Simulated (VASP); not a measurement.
CaHg under changes of volume

One of the cells (26.995 Å³/atom); the others are scaled copies at fixed shape and fractional positions:

```
CELL_PARAMETERS angstrom
3.77952 0.00000 0.00000
0.00000 3.77952 0.00000
0.00000 0.00000 3.77952
ATOMIC_POSITIONS crystal
Hg 0.50000 0.50000 0.50000
Ca 0.00000 0.00000 0.00000
```

The cell comes from a database or a generator and needn't be the stable form of this composition.

* Program: VASP 6.6.1
* Functional: PBE
* Potentials or basis: VASP PAW PBE potentials, release 64 (Hg, Ca_sv)
* Cutoff: 520 eV
* k mesh: 7 × 7 × 7
* Occupations: fermi-dirac, width 0.05 eV
* Spin: no spin polarisation

```tsv
volume (Å³/atom)	energy over the lowest point (meV/atom)	pressure (GPa)
24.878	?	?
25.407	21.28	3.5
25.936	11.38	2.4
26.995	1.07	0.7
27.524	0.00	-0.1
28.053	1.29	-0.7
```

Problem. What does the run at 24.878 Å³/atom give?

Solution. Energy over the lowest point 34.83 meV/atom; pressure 4.6 GPa.

Worked out: A Birch-Murnaghan fit of order 3 (a polynomial in V^(-2/3)) to the other rows has its minimum at 27.49 Å³/atom with B0 = V·E''(V) = 37 GPa and B' = 4.7. It gives 34.84 meV/atom at 24.878 Å³/atom, against the run's 34.83, and -dE/dV = 4.7 GPa, against 4.6.

Energies are extrapolated to zero smearing.

Cost: 5 timed runs behind this (PBE equation of state; inputs of 2 atoms) needed 10 to 11 s of wall time each (median 11 s), on one MPI rank of Intel Xeon Platinum 8559C (Emerald Rapids). Launch command: `mpirun -np 1 vasp_std > vasp.out`. The hosts were shared with other jobs.
